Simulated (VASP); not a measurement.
NiI2: equation of state with PBEsol

NiI2:

```
CELL_PARAMETERS angstrom
1.94600 1.12352 6.54467
-1.94600 1.12352 6.54467
0.00000 -2.24705 6.54467
ATOMIC_POSITIONS crystal
I 0.75000 0.75000 0.75000
I 0.25000 0.25000 0.25000
Ni 0.00000 0.00000 0.00000
```

* Program: VASP 6.6.1
* Task: equation of state
* Functional: PBEsol
* Potentials or basis: VASP PAW PBE potentials, release 64 (I, Ni)
* Cutoff: 520 eV
* k mesh: 8 × 8 × 8
* Occupations: fermi-dirac, width 0.05 eV
* Spin: collinear spin, ferromagnetic start
* Starting moments: [0.0, 0.0, 1.0] μB
* Ladder: free
* Further INCAR settings: ALGO = Normal; EDIFF = 1e-07; NBANDS = 23

| Item | Value |
| --- | --- |
| Equilibrium volume | 26.07 Å³/atom (rough: see the caveat) |
| Bulk modulus at fixed shape and positions | 44 GPa (rough) |

Energy against volume, from the lowest point:
| volume (Å³/atom) | energy (meV/atom) |
| --- | --- |
| 26.901 | 0.00 |
| 27.473 | 6.11 |
| 28.046 | 14.86 |
| 28.618 | 26.03 |
| 29.191 | 39.36 |
| 29.763 | 54.64 |
| 30.335 | 71.64 |

All runs of the series together: 86 min on 1 thread of Intel(R) Xeon(R) Platinum 8488C (Sapphire Rapids) (shared host).

Caveat: the minimum lies near or beyond the end of the volumes run; the cell was scaled at fixed shape and fractional positions, which overstates the stiffness of a crystal with free parameters, most of all of layers and chains; the PAW data sets were made with another functional, which shifts forces and pressure a little. Spin-orbit coupling is left out, which matters for the levels of I.
